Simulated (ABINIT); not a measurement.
CaPd:

```xyz
2
Lattice="3.5057 0.0000 0.0000 0.0000 3.5057 0.0000 0.0000 0.0000 3.5057" Properties=species:S:1:pos:R:3 pbc="T T T"
Pd    1.7528    1.7528    1.7528
Ca    0.0000    0.0000    0.0000
```

The cell comes from a database or a generator and needn't be the stable form of this composition.

```yaml
Program: ABINIT 10.8.3 (patched build)
Task: single point
Functional: PBE
Potentials_or_basis: JTH PAW PBE v2.0
Cutoff: 599 eV
k_mesh: 8 × 8 × 8
Occupations: fermi-dirac, width 0.05 eV
Spin: no spin polarisation
```

On this cell: pressure 1.8 GPa; largest force zero by symmetry; band gap on the k mesh none (metal or under the smearing width).

The same run follows on a disturbed copy (atoms moved at random, drawn with an rms of 0.05 Å):

```xyz
2
Lattice="3.5057 0.0000 0.0000 0.0000 3.5057 0.0000 0.0000 0.0000 3.5057" Properties=species:S:1:pos:R:3 pbc="T T T"
Pd    1.7717    1.7959    1.7535
Ca    0.0078   -0.0477    0.0501
```

Question: What changes?

Answer: The energy (extrapolated to zero smearing) moves by +7.1 meV/atom; pressure 2.0 GPa; largest force 0.276 eV/Å; band gap on the k mesh none (metal or under the smearing width).

Forces on the atoms (eV/Å):
```
Pd  -0.028 -0.241  0.133
Ca   0.028  0.241 -0.133
```

Stress tensor (GPa, compression positive):
```
 2.06  0.02 -0.01
 0.02  1.93 -0.11
-0.01 -0.11  1.99
```

Of two timed runs behind this (PBE single point; inputs of 2 atoms), the shorter needed 69 s of wall time and the longer 8.1 min, on one thread of Arm Neoverse V1. Launch command: `abinit run.abi > log 2>&1`. The hosts were shared with other jobs, which can slow a run.
